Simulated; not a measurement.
**CaIrO3: the effect of functional**

Crystal: CaIrO3.

```xyz
10
Lattice="1.5733 -4.9345 0.0000 1.5733 4.9345 0.0000 0.0000 0.0000 7.3019" Properties=species:S:1:pos:R:3 pbc="T T T"
Ir    0.0000    0.0000    0.0000
Ir    0.0000    0.0000    3.6509
Ca    1.5733   -2.4692    1.8255
Ca    1.5733    2.4692    5.4764
O     1.5733   -1.2593    4.0197
O     1.5733    1.2593    0.3687
O     1.5733    1.2593    3.2822
O     1.5733   -1.2593    6.9332
O     1.5733    4.1884    1.8255
O     1.5733   -4.1884    5.4764
```

Alike in all runs:

| Property | Result |
| --- | --- |
| Program | unnamed code |
| Task | projected density of states |
| Potentials or basis | built-in PAW |
| k mesh | 9 × 9 × 4 |
| Occupations | fermi-dirac, width 0.05 eV |
| Spin | no spin polarisation |

| functional | cutoff | pressure (GPa) | largest force (eV/Å) |
| --- | --- | --- | --- |
| LDA | 420 eV (not typed: the program's choice for these potentials) | ? | ? |
| PBEsol | 420 eV (not typed: the program's choice for these potentials) | -4.0 | 0.31 |
| r2SCAN | 500 eV (not typed: the program's choice for these potentials) | -1.6 | 0.21 |

Question: What does the run with functional LDA give?

Answer: Pressure -10.0 GPa; largest force 0.49 eV/Å.

Caveats: the PAW data sets come from PBE, with cores solved anew for the run's functional, which leaves a small shift of forces and pressure.

Runs at the PBE level aren't shown here.

Run times: 3 timed runs behind this (inputs of 10 atoms) needed 32 to 56 s of wall time each, on 4 threads of Arm Neoverse V1. Launch command: `dft run input.yaml --threads 4 --pin off --max-ram 11264MiB --backend cpu --events-out ev --progress --plain --runs-dir out`. The hosts were shared, so the times are rough. The program was a development build.
